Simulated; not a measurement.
LuNi5:

```
Lu Ni
1.0
     4.83400    0.00000    0.00000
    -2.41700    4.18637    0.00000
     0.00000    0.00000    3.96900
Lu Ni
1 5
Direct
  0.00000 0.00000 0.00000
  0.66667 0.33333 0.00000
  0.33333 0.66667 0.00000
  0.00000 0.50000 0.50000
  0.50000 0.50000 0.50000
  0.50000 0.00000 0.50000
```

* Program: an electronic-structure code
* Task: single point
* Functional: PBE
* Potentials or basis: built-in PAW
* Cutoff: 420 eV (not typed: the program's choice for these potentials)
* k mesh: 7 × 7 × 7
* Occupations: fermi-dirac, width 0.05 eV
* Spin: collinear spin, ferromagnetic start
* Starting moments: [0.0, 1.0, 1.0, 1.0, 1.0, 1.0] μB

On this cell: pressure -0.3 GPa; largest force under 0.003 eV/Å; net moment 1.51 μB per cell; site moments Lu -0.03; Ni +0.29, +0.38 μB; band gap on the k mesh none (metal or under the smearing width).

The same run follows on a disturbed copy (atoms moved at random, drawn with an rms of 0.05 Å):

```xyz
6
Lattice="4.8340 0.0000 0.0000 -2.4170 4.1864 0.0000 0.0000 0.0000 3.9690" Properties=species:S:1:pos:R:3 pbc="T T T"
Lu   -0.0144   -0.0185   -0.0086
Ni    2.4337    1.4352   -0.0452
Ni   -0.0239    2.7751   -0.0058
Ni   -1.2382    2.1010    1.9508
Ni    1.2737    2.0741    1.9518
Ni    2.3907   -0.0421    2.0131
```

**Question.** What does the disturbed cell give?

**Answer.** The energy (extrapolated to zero smearing) moves by +14.1 meV/atom; pressure 0.3 GPa; largest force 1.047 eV/Å; net moment 1.52 μB per cell; site moments Lu -0.03; Ni +0.29, +0.38, +0.39 μB; band gap on the k mesh none (metal or under the smearing width).

Forces on the atoms (eV/Å):
```
Lu   0.051  0.229  0.003
Ni  -0.058 -0.425  0.364
Ni   0.176 -0.125 -0.076
Ni   0.599 -0.216  0.090
Ni  -1.016  0.249  0.047
Ni   0.248  0.288 -0.429
```

Stress tensor (GPa, compression positive):
```
 0.54  0.00 -0.03
 0.00  0.41 -0.21
-0.03 -0.21 -0.03
```

Caveats: spin-orbit coupling is left out, which moves the levels of the heavy elements.

Cost: of two timed runs behind this (PBE single point; inputs of 6 atoms), the shorter needed 34 s of wall time and the longer 5.2 min, on 2 threads of Arm Neoverse V1. Launch command: `dft run input.yaml --threads 2 --pin off --max-ram 5120MiB --backend cpu --events-out ev --progress --plain --runs-dir out`. The hosts were shared, so the times are rough. The program was a development build.
